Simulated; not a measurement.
Crystal: ScGa3.

```xyz
4
Lattice="4.0950 0.0000 0.0000 0.0000 4.0950 0.0000 0.0000 0.0000 4.0950" Properties=species:S:1:pos:R:3 pbc="T T T"
Ga    2.0475    2.0475    0.0000
Ga    2.0475    0.0000    2.0475
Ga    0.0000    2.0475    2.0475
Sc    0.0000    0.0000    0.0000
```

```yaml
Program: an electronic-structure code
Task: relaxation of cell and atoms
Functional: revPBE
Potentials_or_basis: built-in PAW
Cutoff: "420 eV (not typed: the program's choice for these potentials)"
k_mesh: 7 × 7 × 7
Occupations: fermi-dirac, width 0.05 eV
Spin: no spin polarisation
```

At the start: volume 17.17 Å³/atom.

Q: How do energy, volume and symmetry change on relaxing?

A: It ends after 5 steps and the volume is 18.01 Å³/atom (+4.9 %); space group Pm-3m (No. 221, to 0.05 Å).

Step by step:
```
step  energy change (eV)  largest force (eV/Å)  volume (Å³)
   1              0.0000                0.0000        68.67
   2             -0.0279                0.0000        73.09
   3             -0.0312                0.0000        72.10
   4             -0.0312                0.0000        72.04
   5             -0.0325                0.0000        72.04
```

Final structure:
```
CELL_PARAMETERS angstrom
4.16092 0.00000 0.00000
0.00000 4.16092 0.00000
0.00000 0.00000 4.16092
ATOMIC_POSITIONS crystal
Ga 0.50000 0.50000 0.00000
Ga 0.50000 0.00000 0.50000
Ga 0.00000 0.50000 0.50000
Sc 0.00000 0.00000 0.00000
```

Caveat: the plane-wave basis is chosen anew once the cell has moved, so the energies of steps on either side of that aren't comparable; the PAW data sets come from PBE, with cores solved anew for the run's functional, which leaves a small shift of forces and pressure.

The revPBE cell relaxation behind this (4 atoms in its input) took 3.5 s of wall time on 2 threads of AMD EPYC 9R45 (Zen 5), with a peak memory of 0.45 GiB. The command was `dft run input.yaml --threads 2 --pin off --max-ram 5632MiB --backend cpu --events-out ev --progress --plain --runs-dir out`. The host was shared, and the program was a development build.
